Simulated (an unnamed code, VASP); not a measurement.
**One calculation of Fe, two programs**

The input INCAR:

```
  ALGO = Fast
  EDIFF = 1E-6
  ENCUT = 520
  GGA = PS
  ISIF = 2
  ISMEAR = 0
  LASPH = True
  LCHARG = False
  LREAL = False
  LWAVE = False
  NBANDS = 15
  NELM = 100
  PREC = Accurate
  SIGMA = 0.15
```

The input KPOINTS:

```
k-points
0
Gamma
  33 33 18
```

Contents of POSCAR:

```
Fe
1.0
    2.4291775515      0.0000000000      0.0000000000
   -1.2145887758      2.1037294698      0.0000000000
    0.0000000000      0.0000000000      3.8408855688
Fe
2
Direct
    0.3333333333      0.6666666667      0.2500000000
    0.6666666667      0.3333333333      0.7500000000
```

Input for the unnamed code:

```yaml
crystal:
  lattice:
    - [2.4291775515, 0.0, 0.0]
    - [-1.2145887758, 2.1037294698, 0.0]
    - [0.0, 0.0, 3.8408855688]
  atoms:
    - { symbol: Fe, position: [0.3333333333, 0.6666666667, 0.25] }
    - { symbol: Fe, position: [0.6666666667, 0.3333333333, 0.75] }
basis:
  ecutwfc: 420
kpoints:
  mp_grid: { grid: [33, 33, 18] }
hamiltonian:
  xc: pbesol
scf:
  occupations: { method: gaussian, width: 0.15 }
output:
  forces: true
  stress: true
  eigenvalues: true
```

This isn't the form of Fe at room conditions, which is bcc.

Alike in both runs: task single point; functional PBEsol; k mesh 33 × 33 × 18; occupations gaussian, width 0.15 eV; no spin polarisation.

|  | VASP | unnamed code |
| --- | --- | --- |
| version | VASP 6.6.1 | unnamed code |
| potentials or method | VASP PAW PBE potentials, release 64 (Fe) | scalar-relativistic, plane waves, PAW |
| plane-wave cutoff (eV) | 520 | 420 |
| valence electrons in the cell | 16 | 32 |

VASP gave:

- gap on the k mesh at the Fermi level (eV): none
- pressure (GPa): -0.2
- largest component of the traceless stress (GPa): 0.09

What did the unnamed code give for the same quantities?

gap on the k mesh at the Fermi level (eV): none; pressure (GPa): 0.0; largest component of the traceless stress (GPa): 0.05.

A gap of «none» marks a metal or a gap that the smearing closes. The two sets of potentials don't hold the same shells in valence.

Caveats: the PAW data sets were made with another functional, which shifts forces and pressure a little (VASP); the run has no spin polarisation. Spin polarisation is off, so any magnetic state and its effect on volume and gap are missing.
